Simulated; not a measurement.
Crystal: CrSe2.

```xyz
3
Lattice="3.5281 0.0000 0.0000 -1.7640 3.0554 0.0000 0.0000 0.0000 5.7730" Properties=species:S:1:pos:R:3 pbc="T T T"
Se    0.0000    2.0369    1.4268
Se    1.7640    1.0185    4.3462
Cr    0.0000    0.0000    0.0000
```

The cell comes from a database or a generator and needn't be the stable form of this composition.

Below is the output of the program for this cell. Logs are shortened: lines on timing, memory, paths and dates and some standing lists are left out, and cuts for length are marked.

```text
Warning: RAYON_NUM_THREADS=2 ignored (pool sized by the plan → 2); use --threads N
Engine: dft, x86_64-unknown-linux-gnu
Pseudopotentials: kind: paw
Pseudopotential: Se, paw, valence charge 16, recommended cutoff 420 eV (normal), Se.paw
Pseudopotential: Cr, paw, valence charge 14, recommended cutoff 420 eV (normal), Cr.paw
Functional definition: PBE
  parameter kappa = 0.804
  parameter beta = 0.06672455060314922
  exchange = pbe_x(kappa = kappa, mu = beta*pi^2/3)
  correlation = pbe_c(beta = beta)
Crystal: 3 atoms, lattice volume = 62.231 Å³
Basis set: ecut = 420 eV, 1213 PW (Γ), exchange–correlation on 48×48×80 points (8 copies of the dense FFT grid, shifted against one another)
Bands: 30, of which v1, the nominal top of the filled ones, is band 23 counted from 1 (22 counted from 0)
Symmetry: 12 space group operations
Space group: P-3m1 (ITA 164), of the structure as read, at distance tolerance 4.0e-5 Å
Magnetic group: BNS 164.85 (UNI 1315), of the structure as read, at distance tolerance 4.0e-5 Å
k-points: 50 of 405
Non-local potential: Se, projectors of the file, l = 0: 2, l = 1: 2, l = 2: 3, l = 3: 1
Non-local potential: Cr, projectors of the file, l = 0: 3, l = 1: 2, l = 2: 3, l = 3: 1
PAW form: soft (Blöchl's): semilocal exchange-correlation on the pseudo side does not see the compensation charge
PAW one-centre angular grid: Se, 590 points (default); XC on 64 Gauss nodes
PAW one-centre angular grid: Cr, 590 points (default); XC on 64 Gauss nodes
Initial density: superposition of atomic densities (chi_scale 0.1, normalization cell, long waves kept (reshape's long-wave potential 0.06 eV rms))
Starting moments: Σ|m| = 3 μB on 1 of 3 sites
[... 20 lines left out ...]
SCF 1 converged in 14 iterations: F = -14317.266826 eV  dr2 = 4.19e-8
  greatest PAW one-centre occupation: 1.000 electrons in one spin orbital (limit 2), on the Cr atom at site 2 (counted from 0), in its partial waves of l = 0
SCF converged after 14 iterations
Magnetization: 2.1903 μB (24.0951 up, 21.9049 down)
Absolute magnetization: 3.1506 μB (∫|ρ↑−ρ↓|, with the PAW one-centre terms)
Spin contamination: 0.2560 ħ² per cell (⟨S²⟩ above its minimum at these occupations)
Per-site moments (μB) at R_I (Å): [(-0.1723632654307315, 1.025859768643808), (-0.17236326543073102, 1.0258597686438078), (2.4096123407237005, 1.0258597686438078)]
Free energy (F): -14317.266826 eV
Harris-Foulkes:  -14317.266826 eV  (|F-HF|=3.69e-8)
Internal energy: -14317.266001 eV  (E = F + TS)
E sigma→0 (E₀):  -14317.266413 eV
Entropy (-TS):   -0.000825 eV (-0.275 meV/atom)
Fermi energy:    9.636456 eV
--- Per-component energies (eV) ---
  E_band       = -983.857748
  E_kinetic    = 577.857471
  E_local      = -6639.730813  (includes V_loc(G=0)·N_el)
  E_nonlocal   = -1109.481560
  E_hartree    = 3182.457149
  E_xc         = -347.018059
  E_vxc        = -373.046321  (∫ρ·V_xc dr)
  E_paw        = -5019.731761  (= ΣΔE_a)
  E_vpaw       = 195.638710  (= ΣTr[D̂ρ^β])
  E_aug_tail   = -0.000836  (compensation charges beyond the density's cutoff)
  E_ewald      = -4961.617592
  E_smearing   = -0.000825  (= −TS)
  E_closure    = -0.000000  (closes the sum)
  Σ components = -14317.266826   (vs F -14317.266826, Δ=0.00e0)
--- Forces (eV/Å), atoms counted from 1 ---
  atom   1  Se     0.00000000    -0.00000000     0.12154650
  atom   2  Se    -0.00000000     0.00000000    -0.12154650
  atom   3  Cr     0.00000000     0.00000000     0.00000000
  max |Σ_I F_I| component: 1.16e-18 eV/Å
--- Stress (GPa, compression-positive) ---
       -0.083820       0.000000      -0.000000
        0.000000      -0.083820       0.000000
       -0.000000      -0.000000       1.154694
  P = ⅓ Tr σ = 0.3290 GPa (3.290 kbar)
--- Band table (eV; the first three rows and the last of 100) ---
  k-point 0 ↑: bands = ["-62.8759", "-37.6372", "-37.6372", "-37.6355", "-37.6355", "-37.6209", "-37.6209", "-37.6202", "-37.6202", "-37.6126", "-37.6123", "-34.2233", "-34.2233", "-34.2221", "-4.3197", "-2.5829", "4.2867", "6.8052", "6.8052", "8.5092", "8.5092", "8.8889", "10.4119", "10.4119", "10.5341", "12.4250", "12.4250", "15.3867", "15.8463", "18.8126"]
  k-point 1 ↑: bands = ["-62.8759", "-37.6373", "-37.6373", "-37.6354", "-37.6354", "-37.6208", "-37.6208", "-37.6203", "-37.6203", "-37.6126", "-37.6123", "-34.2233", "-34.2233", "-34.2221", "-4.2215", "-2.7677", "4.6871", "6.8178", "6.8178", "8.5058", "8.5058", "8.6843", "10.0207", "10.3305", "10.3305", "12.5378", "12.5378", "15.5177", "16.5025", "18.7278"]
  k-point 2 ↑: bands = ["-62.8759", "-37.6374", "-37.6374", "-37.6354", "-37.6354", "-37.6206", "-37.6206", "-37.6204", "-37.6204", "-37.6125", "-37.6124", "-34.2233", "-34.2233", "-34.2221", "-3.9941", "-3.1251", "5.5894", "6.8387", "6.8387", "7.8557", "8.5005", "8.5005", "9.5685", "10.2106", "10.2106", "12.7117", "12.7117", "15.7923", "17.3151", "18.5931"]
  k-point 49 ↓: bands = ["-60.2531", "-37.6706", "-37.6698", "-37.6698", "-37.6695", "-37.6532", "-37.6532", "-37.6528", "-37.6523", "-37.6422", "-37.6422", "-31.6611", "-31.6611", "-31.6513", "-2.5503", "-2.5503", "5.4413", "5.4413", "5.7123", "6.6941", "7.9801", "7.9801", "11.4725", "11.7421", "11.7421", "12.9970", "12.9970", "17.3844", "17.3844", "17.5292"]
```

Question: What input gives this log?

Answer: Single point with PBE, collinear spin, ferromagnetic start. The files as run (others can give the same):

input.yaml
```yaml
crystal:
  lattice:
    - [3.5280658036, 0.0, 0.0]
    - [-1.7640329018, 3.0553946121, 0.0]
    - [0.0, 0.0, 5.7730268628]
  atoms:
    - { symbol: Se, position: [0.3333333333, 0.6666666667, 0.24714899] }
    - { symbol: Se, position: [0.6666666667, 0.3333333333, 0.75285101] }
    - { symbol: Cr, position: [0.0, 0.0, 0.0], spin: 3.0 }
hamiltonian:
  xc: pbe
  pseudopotentials: { kind: paw }
magnetization:
  spin_polarized: true
kpoints:
  mp_grid: { grid: [9, 9, 5] }
scf:
  occupations: { method: gaussian, width: 0.029 }
output:
  forces: true
  stress: true
  eigenvalues: true
```

Potentials or basis: built-in PAW.
Run with:
```console
$ dft run input.yaml --threads 2 --pin off --max-ram 5632MiB --backend cpu --events-out ev --progress --plain --runs-dir out
```

Caveat: this functional lacks dispersion, which binds the layers, so the pressure and a relaxed spacing across them are unreliable; a cell with one magnetic atom can't hold antiferromagnetic order, which such compounds often take.

The PBE single point behind this (3 atoms in its input) took 2.2 s on 2 threads of AMD EPYC 9R45 (Zen 5), with a peak memory of 0.51 GiB. The host was shared, and the program was a development build.
